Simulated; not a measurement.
Input and command of a calculation (plane waves; scalar-relativistic PAW potentials unless the input names others):

```yaml
crystal:
  lattice:
    - [3.8114012852, 2.200513558, 5.5543798653]
    - [-3.8114012852, 2.200513558, 5.5543798653]
    - [0.0, -4.401027116, 5.5543798653]
  atoms:
    - { symbol: Na, position: [0.9661471671, 0.5338528329, 0.25] }
    - { symbol: Na, position: [0.25, 0.9661471671, 0.5338528329] }
    - { symbol: Na, position: [0.5338528329, 0.25, 0.9661471671] }
    - { symbol: Na, position: [0.0338528329, 0.4661471671, 0.75] }
    - { symbol: Na, position: [0.75, 0.0338528329, 0.4661471671] }
    - { symbol: Na, position: [0.4661471671, 0.75, 0.0338528329] }
    - { symbol: S, position: [0.139014916, 0.139014916, 0.139014916] }
    - { symbol: S, position: [0.360985084, 0.360985084, 0.360985084] }
    - { symbol: S, position: [0.860985084, 0.860985084, 0.860985084] }
    - { symbol: S, position: [0.639014916, 0.639014916, 0.639014916] }
    - { symbol: Au, position: [0.0, 0.0, 0.0] }
    - { symbol: Au, position: [0.5, 0.5, 0.5] }
basis:
  ecutwfc: 420
kpoints:
  mp_grid: { grid: [6, 6, 6] }
hamiltonian:
  xc: lda+u
scf:
  occupations: { method: gaussian, width: 0.02 }
  max_iter: 60
output:
  forces: true
  eigenvalues: true
  stress: true
```

```bash
dft run input.yaml --threads 2 --pin off --max-ram 5120MiB --backend cpu --events-out ev --progress --plain --runs-dir out
```

Question: What will the program do with this input?

Answer: The program refuses it, because of an unknown functional (hamiltonian.xc: "pbe" → "lda+u"). With the sound run's settings it is accepted.

Abridged log:
```
Error: YAML parse error: error: line 24 column 7: hamiltonian.xc: unknown variant `lda+u`, expected one of `lda`, `lda-pw`, `pw92`, `pbe`, `pbesol`, `rpbe`, `revpbe`, `blyp`, `pbe0`, `revpbe0`, `b3lyp`, `b3lyp5`, `hse06`, `wpbeh`, `hiss`, `lc_wpbe`, `cam_b3lyp`, `hf`, `r2scan`, `r2scanh`, `r2scan0`, `r2scan50`
  --> <input>:24:7
   |
22 |   mp_grid: { grid: [6, 6, 6] }
23 | hamiltonian:
24 |   xc: lda+u
   |       ^ hamiltonian.xc: unknown variant `lda+u`, expected one of `lda`, `lda-pw`, `pw92`, `pbe`, `pbesol`, `rpbe`, `revpbe`, `blyp`, `pbe0`, `revpbe0`, `b3lyp`, `b3lyp5`, `hse06`, `wpbeh`, `hiss`, `lc_wpbe`, `cam_b3lyp`, `hf`, `r2scan`, `r2scanh`, `r2scan0`, `r2scan50`
25 | scf:
26 |   occupations: { method: gaussian, width: 0.02 }
   |
```